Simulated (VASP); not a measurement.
Set up this calculation in VASP 6.6.1, as the native input.

| Property | Result |
| --- | --- |
| Task | relaxation of cell and atoms |
| Functional | rev-vdW-DF2 |
| Potentials or basis | VASP PAW PBE potentials, release 64 (Se, Mo_sv) |
| Cutoff | 600 eV |
| k mesh | 12 × 12 × 1 |
| Occupations | gaussian, width 0.03 eV |
| Spin | no spin polarisation |
| Further INCAR settings | ALGO = Normal; EDIFF = 1e-06; IBRION = 2; EDIFFG = -0.01; NSW = 90; ISIF = 3 |

The structure of MoSe2 lies in POSCAR:

```
MoSe2
1.0
    3.2880000000      0.0000000000      0.0000000000
   -1.6440000000      2.8474915300      0.0000000000
    0.0000000000      0.0000000000     27.6750000000
Se Mo
4 2
Direct
    0.3333333300      0.6666666700      0.3252032500
    0.3333333300      0.6666666700      0.4417344200
    0.6666666700      0.3333333300      0.5582655800
    0.6666666700      0.3333333300      0.6747967500
    0.6666666700      0.3333333300      0.3834688300
    0.3333333300      0.6666666700      0.6165311700
```

One way to write it, as run:

INCAR

```
SYSTEM = MoSe2
  PREC = Accurate
  ENCUT = 600
  EDIFF = 1E-6
  ISMEAR = 0
  SIGMA = 0.03
  LREAL = .FALSE.
  LASPH = .TRUE.
  NELM = 80
  ALGO = Normal
  ISIF = 3
  LWAVE = .FALSE.
  LCHARG = .FALSE.
  GGA = MK
  LUSE_VDW = .TRUE.
  AGGAC = 0.0
  PARAM1 = 0.1234
  PARAM2 = 0.711357
  ZAB_VDW = -1.8867
  IBRION = 2
  NSW = 90
  EDIFFG = -0.01
  LATTICE_CONSTRAINTS = .TRUE. .TRUE. .FALSE.
  KPAR = 2
```

KPOINTS

```
Automatic mesh
0
G
  12 12 1
  0 0 0
```

Potentials or basis: VASP PAW PBE potentials, release 64 (Se, Mo_sv).

Run with:

```bash
$ cat potpaw_PBE.64/Se/POTCAR potpaw_PBE.64/Mo_sv/POTCAR > POTCAR
$ mpirun -np 2 vasp_std > vasp.out
```

Results of the run:

| Item | Value |
| --- | --- |
| Relaxed volume | 43.53 Å³/atom |
| Relaxed cell | a = 3.301 Å, b = 3.301 Å, c = 27.675 Å, α = 90.00°, β = 90.00°, γ = 120.00° |
| Space group after relaxing (to 0.05 Å) | P-3m1 (No. 164) |
| Energy gained by relaxing | 27.7 meV/atom |
| Ionic steps | 19 |
| Largest force after relaxing | 0.005 eV/Å |
| Band gap on the k mesh | 1.18 eV, indirect (least direct gap 1.47 eV) |

Caveat: the PAW data sets were made with another functional, which shifts forces and pressure a little.

Wall time 44 min on 2 MPI ranks on AMD EPYC 9R45 96-Core Processor (Zen 5), on a shared host, peak memory 1.3 GiB a rank.
